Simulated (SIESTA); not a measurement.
A run of SIESTA 5.4.2:

Contents of CrN.fdf:

```
SystemName                      CrN
SystemLabel                     CrN
NumberOfSpecies                 2
NumberOfAtoms                   4
%block ChemicalSpeciesLabel
  1  24 Cr
  2   7 N
%endblock ChemicalSpeciesLabel

LatticeConstant                 1.0 Ang
%block LatticeVectors
     2.9323028812     0.0000000000     0.0000000000
     0.0000000000     2.9323028812     0.0000000000
     0.0000000000     0.0000000000     4.1346530000
%endblock LatticeVectors
AtomicCoordinatesFormat         Fractional
%block AtomicCoordinatesAndAtomicSpecies
     0.5000000000     0.0000000000     0.2698800000  1  Cr
     0.0000000000     0.5000000000     0.7301200000  1  Cr
     0.0000000000     0.5000000000     0.2349950000  2  N
     0.5000000000     0.0000000000     0.7650050000  2  N
%endblock AtomicCoordinatesAndAtomicSpecies

%block kgrid.MonkhorstPack
    9   0   0  0.0
    0   9   0  0.0
    0   0   7  0.0
%endblock kgrid.MonkhorstPack
XC.Functional                   GGA
XC.Authors                      PBEsol
PAO.BasisSize                   DZP
PAO.EnergyShift                 0.003 Ry
Mesh.Cutoff                     800 Ry
Spin                            polarized
%block DM.InitSpin
    1   3.000
    2   3.000
    3   0.000
    4   0.000
%endblock DM.InitSpin
OccupationFunction              FD
ElectronicTemperature           0.05 eV
MaxSCFIterations                200
SCF.MustConverge                false
SCF.Mixer.Method                Pulay
SCF.Mixer.Weight                0.1
SCF.Mixer.History               10
SCF.DM.Tolerance                5.0e-05
SCF.H.Tolerance                 1.0e-03 eV
WriteForces                     true
Charge.Mulliken                 end
Charge.Hirshfeld                end
Charge.Voronoi                  end
SaveRho                         true
SaveElectrostaticPotential      true
%block PAO.Basis
  Cr 5
  n=3 0 2
    2.890 0.000
  n=4 0 2
    8.651 0.000
  n=3 1 2
    3.273 0.000
  n=4 1 1
    8.651
  n=3 2 2
    6.355 0.000
%endblock PAO.Basis
```

Potentials or basis: PseudoDojo 0.4 standard (PBEsol files), DZP (energy shift 0.003 Ry; two zetas on semicore shells).

Launch:

```bash
$ siesta CrN.fdf > CrN.out 2>&1
```

Hardware: 1 thread of Intel(R) Xeon(R) Platinum 8488C (Sapphire Rapids), on a shared host.

**Question.** How long does it take, and how much memory?

**Answer.** Run time: 6.2 min on 1 thread of Intel(R) Xeon(R) Platinum 8488C (Sapphire Rapids), on a shared host, peak memory 0.46 GiB. Counts: scf iterations 19, k points 284, bands 72.
